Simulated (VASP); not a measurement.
The system is YSb.

```
Sb Y
1.0
     0.00000    3.09500    3.09500
     3.09500    0.00000    3.09500
     3.09500    3.09500    0.00000
Sb Y
1 1
Direct
  0.00000 0.00000 0.00000
  0.50000 0.50000 0.50000
```

```yaml
Program: VASP 6.6.1
Task: relaxation of cell and atoms
Functional: PBE
Dispersion: D4
Potentials_or_basis: VASP PAW PBE potentials, release 64 (Sb, Y_sv)
Cutoff: 600 eV
k_mesh: 8 × 8 × 8
Occupations: fermi-dirac, width 0.05 eV
Spin: no spin polarisation
```

At the start: pressure -1.6 GPa; volume 29.65 Å³/atom.

How do energy, volume and symmetry change on relaxing?

Over 5 steps the energy falls by 4.1 meV/atom and the volume is 28.81 Å³/atom (-2.8 %); space group Fm-3m (No. 225, to 0.05 Å).

The path:
```
step  energy change (eV)  largest force (eV/Å)  pressure (GPa)  volume (Å³)
   1              0.0000                0.0000           -1.64        59.29
   2             -0.0047                0.0000            1.16        56.73
   3             -0.0083                0.0000           -0.28        57.72
   4             -0.0081                0.0000            0.27        57.53
   5             -0.0082                0.0000            0.09        57.62
```

Final structure:
```
CELL_PARAMETERS angstrom
0.00000 3.06565 3.06565
3.06565 0.00000 3.06565
3.06565 3.06565 0.00000
ATOMIC_POSITIONS crystal
Sb 0.00000 0.00000 0.00000
Y 0.50000 0.50000 0.50000
```

Caveat: pairwise dispersion overbinds metals, which lowers pressure and volume.

The PBE+D4 cell relaxation behind this (2 atoms in its input) took 2.5 min on one MPI rank of Intel Xeon Platinum 8259CL (Skylake/Cascade Lake). Launch command: `mpirun -np 1 vasp_std > vasp.out`. The host was shared with other jobs, which can slow a run.
